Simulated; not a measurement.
An input and the part of its output that reports the observables at the nuclei.

The cell is a Materials Project structure (computed, not necessarily an observed phase).

```yaml
crystal:
  lattice:
    - [0.0, 5.58868775, 5.58868775]
    - [5.58868775, 0.0, 5.58868775]
    - [5.58868775, 5.58868775, 0.0]
  atoms:
    - { symbol: La, position: [0.125, 0.625, 0.625] }
    - { symbol: La, position: [0.625, 0.625, 0.625] }
    - { symbol: La, position: [0.625, 0.125, 0.625] }
    - { symbol: La, position: [0.625, 0.625, 0.125] }
    - { symbol: Ce, position: [0.125, 0.625, 0.125] }
    - { symbol: Ce, position: [0.125, 0.125, 0.625] }
    - { symbol: Ce, position: [0.125, 0.125, 0.125] }
    - { symbol: Ce, position: [0.625, 0.125, 0.125] }
    - { symbol: O, position: [0.5, 0.5, 0.5] }
    - { symbol: O, position: [0.75, 0.75, 0.75] }
    - { symbol: O, position: [0.21935036, 0.78064964, 0.78064964] }
    - { symbol: O, position: [0.78064964, 0.21935036, 0.78064964] }
    - { symbol: O, position: [0.21935036, 0.21935036, 0.78064964] }
    - { symbol: O, position: [0.21935036, 0.78064964, 0.21935036] }
    - { symbol: O, position: [0.78064964, 0.78064964, 0.21935036] }
    - { symbol: O, position: [0.46935036, 0.03064964, 0.03064964] }
    - { symbol: O, position: [0.78064964, 0.21935036, 0.21935036] }
    - { symbol: O, position: [0.03064964, 0.46935036, 0.03064964] }
    - { symbol: O, position: [0.46935036, 0.03064964, 0.46935036] }
    - { symbol: O, position: [0.03064964, 0.03064964, 0.46935036] }
    - { symbol: O, position: [0.46935036, 0.46935036, 0.03064964] }
    - { symbol: O, position: [0.03064964, 0.46935036, 0.46935036] }
kpoints:
  mp_grid: { grid: [4, 4, 4] }
scf:
  occupations: { method: fermi_dirac, width: 0.02 }
hamiltonian:
  xc: r2scan
  pseudopotentials: { kind: paw }
output:
  forces: true
  stress: true
  populations: true
  efg:
    quadrupole_moments_barn: { La: 0.206, O: -0.02558 }
    contact_densities: true
```

```sh
dft run input.yaml --threads 1 --pin off --max-ram 2560MiB --backend cpu --events-out ev --progress --plain --runs-dir out
```

Of the output, the block on the nuclei alone is shown; the set-up, the SCF iterations, energies, forces and stress are cut. One atom of each set with nearly equal values is shown.

```
--- PAW observables at the nuclei: V_zz in 10²¹ V/m², potentials from the cell's mean, atoms counted from 1 ---
  atom   1  La V_zz =   -12.113082   η = 0.0000   by run symmetry: allowed   C_q = -60.3360 MHz
            electrostatic potential = -9875.850017 V   contact ρ = 2245795.923531 e/Å³
  atom   5  Ce V_zz =   +34.695194   η = 0.0000   by run symmetry: allowed
            electrostatic potential = -10132.253682 V   contact ρ = 2442091.046470 e/Å³
  atom   9  O  V_zz =    -0.000000   η = 0.0000   by run symmetry: forbidden   C_q = +0.0000 MHz
            electrostatic potential = -628.145973 V   contact ρ = 2152.911289 e/Å³
  atom  11  O  V_zz =    +1.602584   η = 0.6123   by run symmetry: allowed   C_q = -0.9912 MHz
            electrostatic potential = -627.865501 V   contact ρ = 2153.511737 e/Å³
```

The run took 3 min of wall time (3 min of CPU time) and 1.6 GiB at its peak, on 1 thread of Arm Neoverse V1 (aarch64; 8 cores open to the job, memory cap 2.5 GiB, no GPU), a shared host with a load of 0.8 a core.

Without spin–orbit coupling the gradients at and beside Ce can be off by some per cent, at some sites by more.
